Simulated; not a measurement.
Band alignment of van der Waals layers

Plane-wave DFT, PBE (D3 dispersion in the geometry where needed), scalar-relativistic PAW potentials, cutoff 420 eV, no spin-orbit coupling; no spin polarisation. Each layer was relaxed alone in vacuum; layers built from a prototype may never have been made or may have a lower form. Levels count down from the vacuum level.

```tsv
layer	valence top (eV)	conduction bottom (eV)
InSe (P-6m2 as a slab)	5.99	4.36
ZrS₂ (P-3m1 as a slab)	6.40	5.30
SnSe₂ (P-3m1 as a slab)	5.96	5.19
AlP (P-6m2 as a slab, built from a prototype)	5.36	3.01
```

Question: Line the vacuum levels up. What type is each pair, where do electrons and holes collect, and what gap is left across the pair?

Answer:
```tsv
pair	type	electrons	holes	highest valence top to lowest conduction bottom (eV)
InSe / ZrS₂	II (staggered)	ZrS₂	InSe	0.69
InSe / SnSe₂	I (straddling), close call	SnSe₂	SnSe₂	0.77
InSe / AlP	II (staggered)	InSe	AlP	1.00
ZrS₂ / SnSe₂	II (staggered), close call	ZrS₂	SnSe₂	0.66
ZrS₂ / AlP	II (staggered), close call	ZrS₂	AlP	0.06
SnSe₂ / AlP	II (staggered), close call	SnSe₂	AlP	0.17
```

Electrons fall to the conduction band that lies deepest under vacuum, holes rise to the shallowest valence band. Type II parts the carriers (detectors, tunnel transistors once the gap left is small), type I gathers them (emitters), and in type III charge moves over until a dipole builds up, so the rule fails there. It holds best for weak coupling; no stack was computed, and quasiparticle corrections widen the gap of a free layer by about 1 eV or more. A close call has an offset or a gap across the pair under 0.1 eV in size, or puts a carrier in the layer whose edges move out most (as a rule the one with the wider gap) by a margin that the corrections can undo; such pairs can change type.

Spin-orbit coupling, left out, can lift the valence top by a tenth of an eV or more in selenides, tellurides and layers of other heavy elements.

Cost: about 5.4 core-minutes for the runs cited, on Intel Xeon 6975P-C (Granite Rapids), Arm Neoverse V1 (shared hosts).